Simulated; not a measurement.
The system is NiS2 (Vaesite).

```
Ni S
1.0
     5.68730    0.00000    0.00000
     0.00000    5.68730    0.00000
     0.00000    0.00000    5.68730
Ni S
4 8
Direct
  0.00000 0.50000 0.50000
  0.50000 0.50000 0.00000
  0.50000 0.00000 0.50000
  0.00000 0.00000 0.00000
  0.39550 0.10450 0.89550
  0.10450 0.89550 0.39550
  0.89550 0.39550 0.10450
  0.60450 0.60450 0.60450
  0.60450 0.89550 0.10450
  0.89550 0.10450 0.60450
  0.10450 0.60450 0.89550
  0.39550 0.39550 0.39550
```

Base run:

* Program: an electronic-structure code
* Functional: PBEsol
* Potentials or basis: built-in PAW
* Cutoff: 420 eV (not typed: the program's choice for these potentials)
* k mesh: 4 × 4 × 4
* Occupations: fermi-dirac, width 0.05 eV
* Spin: collinear spin, ferromagnetic start
* Starting moments: [0.75, 0.75, 0.75, 0.75, 0.0, 0.0, 0.0, 0.0, 0.0, 0.0, 0.0, 0.0] μB
* Fixed moment: 3 μB

Its results: pressure -7.5 GPa; site moments Ni +0.54; S +0.06 μB; largest force 0.428 eV/Å.

Q: The run is repeated on the same cell with these changes: fixed moment from 3 μB to 8 μB; moments at the start from [0.75, 0.75, 0.75, 0.75, 0.0, 0.0, 0.0,  to [2.0, 2.0, 2.0, 2.0, 0.0, 0.0, 0.0, 0.0,. What comes out?

A: Pressure -4.4 GPa; site moments Ni +1.29; S +0.21 μB; largest force 0.654 eV/Å.

Caveats: the total moment is fixed, so each spin has its own Fermi level; the PAW data sets come from PBE, with cores solved anew for the run's functional, which leaves a small shift of forces and pressure; the thresholds are loose for stress.

Time and hardware: of two timed runs behind this (PBEsol single point; inputs of 12 atoms), the shorter took 7.8 s of wall time and the longer 8.2 s, on 4 threads of Arm Neoverse V1. Launch command: `dft run input.yaml --threads 4 --pin off --max-ram 11264MiB --backend cpu --events-out ev --progress --plain --runs-dir out`. The hosts were shared, so the times are rough. The program was a development build.
